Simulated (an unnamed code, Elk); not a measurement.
**CuI: Fourier components of the all-electron density**

```xyz
2
Lattice="0.0000 3.0315 3.0315 3.0315 0.0000 3.0315 3.0315 3.0315 0.0000" Properties=species:S:1:pos:R:3 pbc="T T T"
Cu    4.5473    4.5473    4.5473
I     0.0000    0.0000    0.0000
```

Atom numbers follow the list: Cu1, I2.

The cell is COD entry 9004456, as deposited and not checked against the literature; nothing was relaxed. It differs from other determinations.

No spin–orbit coupling, which matters for the heavy atoms here.

Level of theory: DFT, PBE, all-electron APW+lo, Dirac cores, scalar-relativistic bands in Elk 11.2.3 with local patches.

Sampling and basis: a Γ-centred 9×9×9 k mesh, Fermi–Dirac smearing of 0.0272 eV, R·Kmax = 8 on the mean sphere radius, lmax = 10, no spin polarisation; the unnamed code's LAPW agrees with Elk's plain run of this crystal within 0.15 eV in the gap (where the two part, Elk's levels and gaps are left out).

|F| is in electrons for the cell listed above (2 atoms), for atoms at rest (no thermal factor, no anomalous dispersion); h k l refer to that cell's reciprocal vectors, one member of each set of equal d and |F|.

**Question.** List the first reflections with d and |F|.

**Answer.** 
```json
{"h k l": "0 1 0", "count": "8", "d (Å)": "3.5005", "sin θ/λ (1/Å)": "0.143", "F modulus (e)": "52.83"}
{"h k l": "0 1 1", "count": "6", "d (Å)": "3.0315", "sin θ/λ (1/Å)": "0.165", "F modulus (e)": "20.06"}
{"h k l": "2 1 1", "count": "12", "d (Å)": "2.1436", "sin θ/λ (1/Å)": "0.233", "F modulus (e)": "62.34"}
{"h k l": "0 1 2", "count": "24", "d (Å)": "1.8281", "sin θ/λ (1/Å)": "0.274", "F modulus (e)": "43.22"}
{"h k l": "2 0 0", "count": "8", "d (Å)": "1.7502", "sin θ/λ (1/Å)": "0.286", "F modulus (e)": "17.22"}
{"h k l": "0 2 2", "count": "6", "d (Å)": "1.5158", "sin θ/λ (1/Å)": "0.330", "F modulus (e)": "53.85"}
{"h k l": "1 -2 0", "count": "24", "d (Å)": "1.3909", "sin θ/λ (1/Å)": "0.359", "F modulus (e)": "38.22"}
{"h k l": "1 2 3", "count": "24", "d (Å)": "1.3557", "sin θ/λ (1/Å)": "0.369", "F modulus (e)": "16.01"}
{"h k l": "2 3 3", "count": "24", "d (Å)": "1.2376", "sin θ/λ (1/Å)": "0.404", "F modulus (e)": "48.26"}
{"h k l": "3 1 3", "count": "24", "d (Å)": "1.1668", "sin θ/λ (1/Å)": "0.429", "F modulus (e)": "34.61"}
{"h k l": "0 3 0", "count": "8", "d (Å)": "1.1668", "sin θ/λ (1/Å)": "0.429", "F modulus (e)": "34.64"}
{"h k l": "2 2 4", "count": "12", "d (Å)": "1.0718", "sin θ/λ (1/Å)": "0.467", "F modulus (e)": "43.98"}
```

**Question.** What is F(000)?

**Answer.** The number of electrons in the cell, 82.

Wall times with 2 atoms in the input: unnamed code, 27 s on one thread of Arm Neoverse V2. The hosts were shared, so the times are rough. The unnamed code was a development build.
